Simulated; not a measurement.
# Fixed-spin-moment curve of TiFe (Pm-3m)

```
CELL_PARAMETERS angstrom
2.97600 0.00000 0.00000
0.00000 2.97600 0.00000
0.00000 0.00000 2.97600
ATOMIC_POSITIONS crystal
Ti 0.50000 0.50000 0.50000
Fe 0.00000 0.00000 0.00000
```

Geometry: a structure as deposited in COD; nothing is relaxed.

Functional, mesh and filling: PBE, 13×13×13 k mesh, Fermi–Dirac smearing of 0.05 eV. PAW means the program on its default frozen-core files; LAPW is all-electron LAPW. Site moments are integrated in spheres about the atoms, whose radii differ between the methods. Start moments of the first PAW run (μB): Fe2 3.

Each run fixes M = N↑ − N↓ with two Fermi levels; the holding field B = (E_F↑ − E_F↓)/2μB is the slope of the free energy against M over μB. Energies count from each method's free run. The held moment starts spread evenly over Fe2.

Question: Does the cell keep a net moment when the moments are free, and how does its energy change with a held moment?

Answer: The free run has no net moment (M = 0.00 μB). 
| M (μB/cell) | ΔF PAW (meV/cell) | ΔF LAPW (meV/cell) | B, PAW (T) | largest site moment, PAW (μB) | pressure, PAW (GPa) |
| --- | --- | --- | --- | --- | --- |
| 0.00 | 0.0 | 0.0 | – | 0.00 | -4.0 |
| 0.20 | +25.8 | +25.6 | +4434 | 0.27 | -3.8 |
| 0.40 | +80.9 | +80.3 | +4689 | 0.67 | -2.4 |
| 0.60 | +133.6 | +132.5 | +4512 | 1.00 | -0.6 |
| 0.90 | +219.0 | – | +5552 | 1.35 | 1.8 |
| 1.20 | +329.1 | – | +6986 | 1.58 | 4.0 |
| 1.60 | +501.8 | – | +7857 | 1.85 | 7.0 |

Question: Check μB·B = dF/dM between M = 0.90 and 1.20 μB with the PAW numbers.

Answer: ΔF/ΔM = +110.1 meV / 0.30 = +366.9 meV per μB, which is +6339 T with μB = 0.05788 meV/T. The mean of the two holding fields is +6269 T. The slope equals the mean of B over the step, so the two agree where B(M) is nearly straight between its ends, and here they lie within a tenth of each other.

Question: Does the curve hint at itinerant metamagnetism?

Answer: Yes: the holding field falls while M rises, so F(M) has a region of negative curvature, and a field would make the moment jump across it.

Separate runs put a uniform field on the spins (g = 2):

```json
{"field (T)": "500", "M PAW (μB/cell)": "0.019", "M LAPW (μB/cell)": "0.019"}
{"field (T)": "1000", "M PAW (μB/cell)": "0.040", "M LAPW (μB/cell)": "0.040"}
```

The runs typed with the search for lower states off end where their start leads. These are results for the start and cell typed. The real compound can order otherwise, in a larger cell, or not at all, since semilocal functionals at zero temperature often overstate magnetism.

Cost: 18 timed runs behind this (inputs of 2 atoms) took 2 to 67 s of wall time each (median 6.2 s), on one thread of Arm Neoverse V2. Launch command: `dft run input.yaml --threads 1 --pin off --max-ram 3072MiB --backend cpu --events-out ev --progress --plain --runs-dir out`. The hosts were shared, so the times are rough. The program was a development build.
